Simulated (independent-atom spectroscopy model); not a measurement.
Peak areas are calculated for a homogeneous solid (computed cross sections, dipole angular factors, TPP-2M paths, tabulated binding energies of the elements, no chemical shifts). The TPP-2M gap parameter is set to 0, which shortens the paths if the solid is an insulator. Listed are full shells bound by more than 14 eV, with kinetic energy above 150 eV and area above 1 % of the strongest (a doublet is listed only if both partners pass the cuts on binding and kinetic energy, and then whole if its stronger partner passes 1 %); Auger lines and the 2s levels of N, O and F are left out, and shallow levels are bands in real solids. Conditions: photon energy 1486.7 eV, 54.7° between source and analyser; density 4.269 g/cm³.

Task: Every element of the compound shows at least one peak. Which elements are present, and in what ratio?

| binding energy (eV) | relative intensity |
| --- | --- |
| 14.8 | 2.8 |
| 17.0 | 1.4 |
| 27.1 | 3.1 |
| 28.5 | 1.6 |
| 30.3 | 1.4 |
| 50.6 | 1.7 |
| 89.9 | 22.9 |
| 92.6 | 15.9 |
| 162.5 | 16.3 |
| 163.6 | 8.3 |
| 178.6 | 17.2 |
| 178.8 | 17.3 |
| 181.1 | 11.9 |
| 192.0 | 8.3 |
| 230.9 | 20.6 |
| 253.5 | 6.8 |
| 329.8 | 19.7 |
| 343.5 | 10.0 |
| 430.3 | 7.6 |
| 780.5 | 100.0 |
| 795.7 | 68.0 |
| 1063.0 | 32.6 |
| 1137.0 | 13.2 |
| 1293.0 | 6.5 |

In this model the signal per atom, relative to the largest, is 1.00 for the peak at 780.5, 0.295 for the peak at 329.8, 0.0882 for the peak at 230.9.

Result: Ba₃Zr₂S₇. Assignments: 14.8 Ba 5p3/2, 17.0 Ba 5p1/2, 27.1 Zr 4p3/2, 28.5 Zr 4p1/2, 30.3 Ba 5s, 50.6 Zr 4s, 89.9 Ba 4d5/2, 92.6 Ba 4d3/2, 162.5 S 2p3/2, 163.6 S 2p1/2, 178.6 Ba 4p3/2, 178.8 Zr 3d5/2, 181.1 Zr 3d3/2, 192.0 Ba 4p1/2, 230.9 S 2s, 253.5 Ba 4s, 329.8 Zr 3p3/2, 343.5 Zr 3p1/2, 430.3 Zr 3s, 780.5 Ba 3d5/2, 795.7 Ba 3d3/2, 1063.0 Ba 3p3/2, 1137.0 Ba 3p1/2, 1293.0 Ba 3s. Intensity over signal per atom gives Ba 100.0/1.00 ≈ 100, Zr 19.7/0.295 ≈ 67, S 20.6/0.0882 ≈ 230, in the ratio 3 : 2 : 7.
